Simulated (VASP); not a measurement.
# NMR shieldings and orbital susceptibility: assorted systems

PBE, GIPAW shieldings, VASP 6.6.1. Cutoff, mesh and other numerical settings are chosen for each system.

| System | Space group | k mesh | LVGVCALC | Orbital susceptibility (1e-6 cm³ per mole of cells) |
|---|---|---|---|---|
| C | Fd-3m | 11 × 11 × 11 | default | -10.0 |
| BN | P6_3mc | 12 × 12 × 7 | default | -23.2 |
| MgO | Fm-3m | 11 × 11 × 11 | default | -15.4 |
| HfO₂ | P4_2/nmc | 9 × 9 × 7 | default | -53.2 |
| SiC | P6_3mc | 8 × 8 × 5 | default | -38.1 |
| SiO₂ | P4_2/mnm | 7 × 7 × 10 | default | -40.2 |
| CdS | P6_3mc | 11 × 11 × 6 | default | -104.1 |
| KCl | Pm-3m | 12 × 12 × 12 | default | -41.5 |
| KCl | Fm-3m | 12 × 12 × 12 | default | -42.0 |
| SnSe₂ | P-3m1 | 8 × 8 × 5 | default | -95.6 |
| PbTe | Fm-3m | 6 × 6 × 6 | F | -94.8 |

Limits: noted for C, SiC, SiO₂, KCl, SnSe₂: the pGv and vGv forms of the susceptibility differ by more than 5 %, and the shieldings take over part of that uncertainty through the G = 0 term; noted for HfO₂, CdS, SnSe₂, PbTe: the response is non-relativistic, which costs accuracy next to heavy atoms; not each row is the stable structure of its compound or element.

## Input for MgO (Fm-3m)

INCAR:
```
GGA = PE
PREC = Accurate
ENCUT = 1000
EDIFF = 1E-9
LREAL = F
LASPH = T
ALGO = Normal
NELM = 120
LWAVE = F
LCHARG = F
LCHIMAG = T
LNMR_SYM_RED = T
NLSPLINE = T
ISMEAR = 0
SIGMA = 0.01
KPAR = 2
```

KPOINTS:
```
Automatic mesh
0
Gamma
  11 11 11
  0 0 0
```

POSCAR:
```
MgO
1.0
    0.0000000000      2.0970013927      2.0970013927
    2.0970013927      0.0000000000      2.0970013927
    2.0970013927      2.0970013927      0.0000000000
Mg O
1 1
Direct
    0.0000000000      0.0000000000      0.0000000000
    0.5000000000      0.5000000000      0.5000000000
```

Commands:
```
cat potpaw_PBE.64/Mg/POTCAR potpaw_PBE.64/O/POTCAR > POTCAR
mpirun -np 2 vasp_std > vasp.out
```

Time and hardware: 11 timed runs behind this (inputs of 2 to 6 atoms) took 1.9 to 20 min of wall time each (median 5.3 min), on 1 to 4 MPI ranks of various AMD EPYC and Intel Xeon processors. The hosts were shared, so the times are rough.
